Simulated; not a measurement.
Cell and atoms are relaxed with the symmetry kept. Start:

```
Mg Cd
1.0
     0.00000    3.53229    3.53229
     3.53229    0.00000    3.53229
     3.53229    3.53229    0.00000
Mg Cd
3 1
Direct
  0.00000 0.00000 0.00000
  0.25000 0.25000 0.25000
  0.75000 0.75000 0.75000
  0.50000 0.50000 0.50000
```

Level of theory: DFT PBEsol, scalar-relativistic, plane waves, PAW.

Settings: cutoff 420 eV, Γ-centred mesh 10×10×10 on the computed 4-atom cell, Gaussian smearing of 0.10 eV; no spin polarisation.

Question: What does it relax to?

Answer: The volume goes down by 0.81 Å³/atom to 21.23 Å³/atom, and the energy falls by 3.7 meV/atom. Final structure:
```yaml
crystal:
  lattice:
    - [0.00000, 3.48848, 3.48848]
    - [3.48848, 0.00000, 3.48848]
    - [3.48848, 3.48848, 0.00000]
  atoms:
    - { symbol: Mg, position: [0.00000, 0.00000, 0.00000] }
    - { symbol: Mg, position: [0.25000, 0.25000, 0.25000] }
    - { symbol: Mg, position: [0.75000, 0.75000, 0.75000] }
    - { symbol: Cd, position: [0.50000, 0.50000, 0.50000] }
```

Course of the relaxation (steps run on the plane waves of an earlier cell, and the basis is chosen afresh near the end, so energy and pressure can step there; trial steps that raised the energy were taken back; energies are free energies):

```json
{"step": "1", "E − E_final (meV/atom)": "3.7", "P (GPa)": "-1.44", "V (Å³/atom)": "22.04"}
{"step": "2", "E − E_final (meV/atom)": "0.0", "P (GPa)": "-0.11", "V (Å³/atom)": "21.29"}
{"step": "3", "E − E_final (meV/atom)": "-0.1", "P (GPa)": "0.01", "V (Å³/atom)": "21.23"}
{"step": "4", "E − E_final (meV/atom)": "0.0", "P (GPa)": "0.01", "V (Å³/atom)": "21.23"}
```

Run time: the PBEsol cell relaxation behind this (4 atoms in its input) needed 14 s of wall time on one thread (processor not recorded). The command was `dft run input.yaml --threads 1 --pin off --max-ram 2560MiB --backend cpu --events-out ev --progress --plain --runs-dir out`. The program was a development build.
